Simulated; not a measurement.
# A series in volume per atom on SnP

All results are calculated. Periodic Kohn-Sham DFT of a crystal at fixed atoms; pressure and stress are positive in compression; the energy is the free energy less that of spherical unpolarised free atoms; site moments are those in the method's own spheres, positive along +z.

Cell of the first row (space group Fm-3m, No. 225):
```
CELL_PARAMETERS angstrom
0.00000 2.72310 2.72310
2.72310 0.00000 2.72310
2.72310 2.72310 0.00000
ATOMIC_POSITIONS crystal
Sn 0.50000 0.50000 0.50000
P 0.00000 0.00000 0.00000
```

Settings of every row: method frozen-core PAW; functional PBEsol; relativity scalar; k mesh 10x10x10; filling fermi-dirac; smearing width 0.05 eV; wave cutoff 420 eV; paw set soft_2.

Atom start moment: 0 on all atoms.

Limits: PAW files made with PBE; the cell comes from a prototype or a list of computed structures and needn't be the stable phase.

```csv
row,volume per atom (Å³),pressure (GPa)
1,20.192,3.569
2,20.825,0.694
3,21.47,?
4,22.114,-3.894
5,22.758,-5.645
```

Question: what pressure should row 3 give?

Worked fit of pressure. Take u = (V_r/V)^(2/3) − 1 with V_r = 21.47 Å³ an atom, which is twice the finite (Eulerian) strain; such expansions in the strain, on which the Birch-Murnaghan equation of state is built, carry the rest volume and the bulk modulus. The shown rows have u = 0.04176, 0.02054, -0.01951, -0.0381. Least squares give pressure = −1.7968 + 114.134 × u + 344.17 × u² GPa; a straight line predicts inner rows, each left out in turn, worse (root mean square 0.32 against 0.0034 GPa). The rows lie off it by -0.001, 0.001, -0.001, 0.001. The pressure vanishes at u = 0.0151, or V = 20.99 Å³ an atom, and there the bulk modulus at fixed shape and fractions is B = −V dP/dV = (2/3)(1 + u) dP/du = 84.2 GPa. The withheld row has u = 0, so the fit gives −1.7968 + 114.134 × (0) + 344.17 × (0)² = -1.797 GPa.

The calculation gave -1.8 GPa. The fit lies 0.003 GPa (0.033 % of the column's range) above it; its largest miss of a shown row is 0.001 GPa.

Time and hardware: 5 timed runs behind this (inputs of 2 atoms) took 2.8 to 15 s of wall time each (median 3.9 s), on one thread of AMD EPYC 7R43 (Zen 3). Launch command: `dft run input.yaml --threads 1 --pin off --max-ram 2048MiB --backend cpu --events-out ev --progress --plain --runs-dir out`. The hosts were shared with other jobs. The program was a development build.
